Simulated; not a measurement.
## B6P: Electric field gradients

The cell is a computed structure from the Materials Project (it need not be an observed phase), taken as it stands.

```cif
data_B6P
_symmetry_space_group_name_H-M 'R-3m:H'
_symmetry_Int_Tables_number 166
_cell_length_a 5.9794
_cell_length_b 5.9794
_cell_length_c 11.8277
_cell_angle_alpha 90.000
_cell_angle_beta 90.000
_cell_angle_gamma 120.000
loop_
_atom_site_label
_atom_site_type_symbol
_atom_site_symmetry_multiplicity
_atom_site_Wyckoff_symbol
_atom_site_fract_x
_atom_site_fract_y
_atom_site_fract_z
B1 B 18 h 0.8222 0.1778 0.3618
B7 B 18 h 0.8954 0.1046 0.1174
P P 6 c 0.0000 0.0000 0.4053
```

One atom of each set is listed; the run and its k-mesh use a cell of 14 atoms with edges of 5.24, 5.24, 5.24 Å.

The numbers come from a DFT calculation (r2SCAN, plane waves and PAW, scalar-relativistic, 500 eV cutoff, Γ-centred 7×7×7 k-points, Fermi–Dirac smearing 0.05 eV).

V_zz is the principal component of the electric field gradient with the largest magnitude, η = (V_xx − V_yy)/V_zz and C_Q = eQV_zz/h.

¹¹B: I = 3/2, Q = 40.59 mb. Q values from Pyykkö, Mol. Phys. 116, 1328 (2018).

Q: Which values are expected at the nuclei?

A: 

```
site  atoms                        first shell  V_zz (10²¹ V/m²)     η  C_Q (MHz)
  B1      6  5 B at 1.75–1.80 Å, 1 P at 1.91 Å              0.11  0.25      0.108
  B7      6                 6 B at 1.74–1.88 Å             -1.37  0.20      -1.35
   P      2       3 B at 1.91 Å, 1 P at 2.24 Å              8.57  0.00          –
```

An axis of threefold or higher order runs through P, so V_zz lies along it and η is zero. The structure holds P–P bonds (2.24 Å).

P has no stable isotope with a ground-state quadrupole moment in the table, so no C_Q is given.

The run behind this (14 atoms in its input) needed 32 s (wall time) on one thread of Intel Xeon Platinum 8259CL (Skylake/Cascade Lake). Command: `dft run input.yaml --threads 1 --pin off --max-ram 2560MiB --backend cpu --events-out ev --progress --plain --runs-dir out`. The host was shared with other jobs. The program was a development build.
